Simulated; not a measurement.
## SnO2 with carbon replacing Sn: what each run costs

SnO2 with carbon replacing Sn, neutral cell. Cell: 36 atoms, space group P2/m, a = 6.827 Å, b = 6.827 Å, c = 9.723 Å, α = 90.00°, β = 90.00°, γ = 89.07°.

All runs are DFT with the program on 1 thread of Arm Neoverse V1 (aarch64; 8 cores open to the job, memory cap 3.0 GiB, no GPU), a shared host.

(1) Rank the runs by wall time, shortest first.
A. relaxation of the ions, PBE, 420 eV, 3×3×2 k-points, smearing 0.01 eV
B. single point at relaxed positions, r2SCAN, 500 eV, 3×3×2 k-points, smearing 0.01 eV
C. single point, PBE, 420 eV, 3×3×2 k-points, smearing 0.01 eV

Results:

(1) C (2 min, 1.2 GiB), B (3.6 min, 1.9 GiB), A (8 min, 1.3 GiB).
